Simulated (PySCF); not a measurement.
The system is BaO.

```xyz
2
Lattice="0.0000 2.7500 2.7500 2.7500 0.0000 2.7500 2.7500 2.7500 0.0000" Properties=species:S:1:pos:R:3 pbc="T T T"
Ba    0.0000    0.0000    0.0000
O     2.7500    2.7500    2.7500
```

Base run:

- Program: PySCF 2.14.0
- Functional: PBE
- Potentials or basis: DZVP-MOLOPT-SR/GTH-PBE (potentials made for PBE)
- k mesh: 8 × 8 × 8
- Occupations: fermi-dirac, width 0.05 eV
- Spin: no spin polarisation

Its results: band gap on the k mesh 2.09 eV, direct.

The run is repeated on the same cell with these changes: functional from PBE to PBEsol. What comes out?

Band gap on the k mesh 2.01 eV, direct.

Caveats: spin-orbit coupling is left out, which moves the levels of the heavy elements; the basis of atomic orbitals isn't converged, which shifts pressures, moduli and gaps.

A k mesh can miss the band edges.

Time and hardware: of two timed runs behind this (inputs of 2 atoms), the shorter took 9.6 min of wall time and the longer 9.7 min, on 4 threads of Arm Neoverse V1 or Arm Neoverse V2. The hosts were shared with other jobs.
